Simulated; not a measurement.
# Band structure of ZrAu₂

```xyz
3
Lattice="-1.7852 1.7852 4.4155 1.7852 -1.7852 4.4155 1.7852 1.7852 -4.4155" Properties=species:S:1:pos:R:3 pbc="T T T"
Zr    0.0000    0.0000    0.0000
Au    0.0000    0.0000    5.9019
Au    0.0000    0.0000    2.9291
```

Atom numbers follow the list: Zr1, Au2, Au3.

Structure from Materials Project entry mp-1018103 (possibly hypothetical), not relaxed further.

No spin–orbit coupling, which matters for the heavy atoms here.

All numbers below come from DFT, r2SCAN, all-electron LAPW, scalar-relativistic.

Numerical set-up: a Γ-centred 13×13×13 k mesh, Fermi–Dirac smearing of 0.08 eV, basis error target 1 meV/atom, no spin polarisation.

Points in fractions of the reciprocal vectors of this cell: Γ (0, 0, 0), X (0, 0, 0.5), P (0.25, 0.25, 0.25), N (0, 0.5, 0), M (0.5, 0.5, -0.5), S (0.291, 0.709, -0.291), S0 (-0.291, 0.291, 0.291). The path joins them by straight lines in the order Γ–X–P–N–Γ–M–S–S0–Γ; legs that retrace an earlier one aren't tabulated. Energies are in eV from the Fermi level.

Question: Metal or insulator at this level of theory?

Answer: No gap opens: metallic or semimetallic.

Question: Tabulate bands 55 to 60, counted from the lowest band of the run, along the path.

Answer: 
```
k (1/Å)  point  band 55  band 56  band 57  band 58  band 59  band 60
   0.00      Γ    -4.01    -2.16     0.02     0.33     0.33     1.45
   0.31           -4.08    -1.85    -0.23     0.11     0.14     2.36
   0.62           -3.90    -1.48    -0.61    -0.21     0.74     1.39
   0.93           -4.01    -1.88    -1.73     0.35     1.03     1.78
   1.24      X    -3.77    -2.48    -1.29     0.80     0.83     1.22
   1.33           -3.75    -2.45    -1.38     0.40     1.35     1.36
   1.42           -3.72    -2.38    -1.59     0.11     1.70     2.02
   1.51           -3.69    -2.26    -1.85    -0.05     2.18     2.77
   1.60      P    -3.68    -2.08    -2.08    -0.11     2.72     2.72
   1.82           -3.65    -2.52    -1.87     0.50     1.87     2.63
   2.04           -3.47    -3.10    -1.42     0.59     1.24     2.46
   2.26           -3.57    -3.27    -0.70    -0.06     1.08     2.04
   2.48      N    -3.91    -3.18    -0.31    -0.07     0.97     1.41
   2.72           -4.01    -2.51    -0.58     0.11     1.56     1.57
   2.95           -4.13    -2.09    -0.80     0.21     1.45     2.35
   3.19           -4.09    -2.11    -0.35     0.07     0.73     2.43
   3.43      Γ    -4.01    -2.16     0.02     0.33     0.33     1.45
   3.61           -4.07    -2.57     0.00     0.47     0.47     1.97
   3.78           -4.20    -3.24    -0.05     0.90     0.90     2.56
   3.96           -4.35    -3.61    -0.11     1.58     1.58     2.38
   4.14      M    -4.42    -3.68    -0.13     2.06     2.06     2.19
   4.32           -4.32    -3.72    -0.08     1.89     2.02     2.08
   4.51           -4.19    -3.84    -0.21     1.32     1.36     1.54
   4.69           -4.02    -3.74    -1.36     0.85     1.06     1.21
   4.88      S    -3.71    -3.14    -2.35     0.52     1.09     1.16
   5.07           -3.86    -3.23    -1.35     0.34     1.05     1.32
   5.26           -3.91    -3.18    -0.31    -0.07     0.97     1.41
   5.45           -3.86    -3.23    -1.35     0.34     1.05     1.32
   5.64     S0    -3.71    -3.14    -2.35     0.52     1.09     1.16
   5.90           -4.00    -2.57    -1.19     0.05     1.62     1.65
   6.16           -4.11    -1.61    -1.36     0.15     1.85     2.17
   6.41           -4.10    -1.92    -0.60     0.08     0.84     2.49
   6.67      Γ    -4.01    -2.16     0.02     0.33     0.33     1.45
```

Run time: the run behind this (3 atoms in its input) took 3.8 min of wall time on one thread (processor not recorded). The program was a development build.
